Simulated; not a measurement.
The system is SiO2.

```
CELL_PARAMETERS angstrom
8.27706 0.00000 0.00000
0.00000 4.40434 2.48102
0.00000 -4.40434 2.48102
ATOMIC_POSITIONS crystal
Si 0.06267 0.65976 0.33133
Si 0.56267 0.33133 0.65976
Si 0.43733 0.65976 0.33133
Si 0.93733 0.33133 0.65976
O 0.95668 0.96807 0.53467
O 0.50000 0.39658 0.39658
O 0.04332 0.53467 0.96807
O 0.75000 0.42639 0.73877
O 0.45668 0.53467 0.96807
O 0.25000 0.73877 0.42639
O 0.54332 0.96807 0.53467
O 0.00000 0.39658 0.39658
```

The cell comes from a database or a generator and needn't be the stable form of this composition.

Base run:

```yaml
Program: an electronic-structure code
Functional: PBE
Potentials_or_basis: built-in PAW
Cutoff: 250 eV
Density_cutoff: 1000 eV
k_mesh: 4 × 6 × 6
Occupations: fermi-dirac, width 0.05 eV
Spin: no spin polarisation
```

Its results: band gap on the k mesh 5.67 eV, direct; pressure 6.7 GPa; largest force 0.489 eV/Å.

Problem. After a change of settings the same cell gave: band gap on the k mesh 5.80 eV, direct; pressure 4.5 GPa; largest force 0.273 eV/Å. Which change was it?
A. functional from PBE to PBEsol; cutoff from 250 eV to 420 eV (not typed: the program's choice for these potentials)
B. functional from PBE to LDA; cutoff from 250 eV to 420 eV (not typed: the program's choice for these potentials)
C. functional from PBE to r2SCAN; cutoff from 250 eV to 500 eV (not typed: the program's choice for these potentials)
D. cutoff from 250 eV to 420 eV (not typed: the program's choice for these potentials); k mesh from 4 × 6 × 6 to 2 × 3 × 3

Solution. D.

Caveats: some runs use coarse meshes; the pressure holds a Pulay correction of +60.9 GPa for the finite cutoff (some runs); the cutoff lies under the one recommended for these potentials (some runs); odd divisions of the mesh miss points on the zone boundary, where band edges often lie, so the gap on the mesh can be too wide (some runs).

Wall times with 12 atoms in the input: PBE single point (2 runs), 2 to 6.1 s each; PBEsol band structure, 38 s; r2SCAN band structure, 60 s; LDA band structure, 64 s. They ran on 4 threads of Arm Neoverse V1. Launch command: `dft run input.yaml --threads 4 --pin off --max-ram 11264MiB --backend cpu --events-out ev --progress --plain --runs-dir out`. The times give a sense of scale, and aren't a controlled comparison. The hosts were shared, so the times are rough. The program was a development build.
